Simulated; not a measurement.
Vibrational response of Ti

Method: DFT PBE, scalar-relativistic, plane waves, PAW. Cutoff 420 eV, 18×18×10 k-points (Γ-centred), Fermi-Dirac smearing of 0.15 eV. No spin polarisation. Phonons by linear response, acoustic sum rule imposed.

Relaxed structure:
```
CELL_PARAMETERS angstrom
2.94052 0.00000 0.00000
-1.47026 2.54657 0.00000
0.00000 0.00000 4.66401
ATOMIC_POSITIONS crystal
Ti 0.33333 0.66667 0.25000
Ti 0.66667 0.33333 0.75000
```

In a metal, frequencies and elastic constants depend on the k mesh and the smearing, soft modes and shear constants most.

Q: Is this structure stable against zone-centre distortions?

A: Yes, at Γ: no optical mode is imaginary. Strains and other wave vectors aren't tested by this run.

Q: List the optical modes at Γ (i marks imaginary ones).

A:
```json
{"frequency (cm⁻¹)": "114", "degeneracy": "2"}
{"frequency (cm⁻¹)": "196", "degeneracy": "1"}
```

Cost: 1 run of about 0.99 core-minutes, on Intel Xeon Platinum 8375C (Ice Lake) (shared hosts).